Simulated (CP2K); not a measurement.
Write the native input for CP2K 2026.2 that does the following.

- Task: single point
- Functional: PBE
- Potentials or basis: POTENTIAL_UZH Co GTH-PBE-q17, O GTH-PBE-q6; TZVP-MOLOPT-PBE-GTH basis
- Density cutoff: 11565 eV
- k mesh: 11 × 11 × 11
- Occupations: gaussian, width 0.05 eV
- Spin: collinear spin, ferromagnetic start
- Starting moments: [2.0, 0.0] μB
- SCF solver: diagonalisation with k points
- Quickstep method: GPW
- EPS_DEFAULT: 1.0E-10
- EPS_SCF: 1.0E-6
- MAX_SCF: 150
- SCF_GUESS: ATOMIC
- k points reduced by the point group: yes
- Mesh centred on Gamma: yes
- CHOLESKY: OFF
- EPS_EIGVAL: 1.0E-7
- MIXING METHOD: PULAY_MIXING
- MIXING ALPHA: 0.4
- NBUFFER: 6
- NGRIDS: 5
- Basis sets: Co TZVP-MOLOPT-PBE-GTH-q17, O TZVP-MOLOPT-PBE-GTH-q6
- Potentials: Co GTH-PBE-q17 of POTENTIAL_UZH, O GTH-PBE-q6 of POTENTIAL_UZH
- MULTIPLICITY of the start: 4
- ADDED_MOS: [13, 16]
- REL_CUTOFF (Ry): 60 Ry
- MIXING BETA (1/bohr): 1.5 1/bohr
- CUTOFF of the grids: 850 Ry

CoO:

```xyz
2
Lattice="3.0144 0.0000 0.0000 1.5072 2.6105 0.0000 1.5072 0.8702 2.4612" Properties=species:S:1:pos:R:3 pbc="T T T"
Co    0.0000    0.0000    0.0000
O     3.0144    1.7404    1.2306
```

The input as run:

coo_scf.inp

```
&GLOBAL
  PROJECT coo_scf
  RUN_TYPE ENERGY_FORCE
  PRINT_LEVEL LOW
&END GLOBAL
&FORCE_EVAL
  METHOD QS
  STRESS_TENSOR ANALYTICAL
  &DFT
    BASIS_SET_FILE_NAME BASIS_MOLOPT_UZH
    POTENTIAL_FILE_NAME POTENTIAL_UZH
    UKS T
    MULTIPLICITY 4
    &MGRID
      CUTOFF 850
      REL_CUTOFF 60
      NGRIDS 5
    &END MGRID
    &QS
      METHOD GPW
      EPS_DEFAULT 1.0E-10
    &END QS
    &KPOINTS
      SCHEME MONKHORST-PACK 11 11 11
      GAMMA_CENTERED T
      SYMMETRY T
      SYMMETRY_BACKEND SPGLIB
    &END KPOINTS
    &SCF
      SCF_GUESS ATOMIC
      EPS_SCF 1.0E-6
      MAX_SCF 150
      ADDED_MOS 13 16
      CHOLESKY OFF
      EPS_EIGVAL 1.0E-7
      &DIAGONALIZATION ON
        ALGORITHM STANDARD
      &END DIAGONALIZATION
      &MIXING ON
        METHOD PULAY_MIXING
        ALPHA 0.4
        BETA 1.5
        NBUFFER 6
      &END MIXING
      &SMEAR ON
        METHOD GAUSSIAN
        SIGMA [eV] 0.05
      &END SMEAR
    &END SCF
    &XC
      &XC_FUNCTIONAL PBE
      &END XC_FUNCTIONAL
    &END XC
    &PRINT
      &KPOINTS ON
      &END KPOINTS
      &MULLIKEN ON
      &END MULLIKEN
      &MO ON
        ENERGIES T
        OCCUPATION_NUMBERS T
        &EACH
          QS_SCF 0
        &END EACH
        ADD_LAST NUMERIC
      &END MO
    &END PRINT
  &END DFT
  &SUBSYS
    &CELL
      A 3.0143962082 0.0000000000 0.0000000000
      B 1.5071981041 2.6105436934 0.0000000000
      C 1.5071981041 0.8701812311 2.4612441976
      PERIODIC XYZ
    &END CELL
    &COORD
      Co  0.0000000000 0.0000000000 0.0000000000
      O   3.0143962082 1.7403624623 1.2306220988
    &END COORD
    &KIND Co
      BASIS_SET TZVP-MOLOPT-PBE-GTH-q17
      POTENTIAL GTH-PBE-q17
      MAGNETIZATION 2.0
    &END KIND
    &KIND O
      BASIS_SET TZVP-MOLOPT-PBE-GTH-q6
      POTENTIAL GTH-PBE-q6
    &END KIND
    &PRINT
      &ATOMIC_COORDINATES ON
      &END ATOMIC_COORDINATES
      &CELL ON
      &END CELL
    &END PRINT
  &END SUBSYS
  &PRINT
    &FORCES ON
    &END FORCES
    &STRESS_TENSOR ON
    &END STRESS_TENSOR
  &END PRINT
&END FORCE_EVAL
```

Potentials or basis: POTENTIAL_UZH Co GTH-PBE-q17, O GTH-PBE-q6; TZVP-MOLOPT-PBE-GTH basis.

Run with:

```bash
$ OMP_NUM_THREADS=1 cp2k.psmp -i coo_scf.inp -o coo_scf.out
```

Results of the run:

* Pressure: -0.5 GPa
* Net moment: 3.00 μB per cell
* Absolute moment: 3.02 μB per cell
* Site moments: Co +2.74; O +0.26 μB
* Mulliken charges: Co +0.96; O -0.96 e

Caveat: Mulliken charges move with the basis; the basis of atomic orbitals isn't converged, which shifts pressures, moduli and gaps; a cell with one magnetic atom can't hold antiferromagnetic order, which such compounds often take.

Wall time 3 min on 1 thread of Arm Neoverse V2 (shared host), peak memory 0.4 GiB.
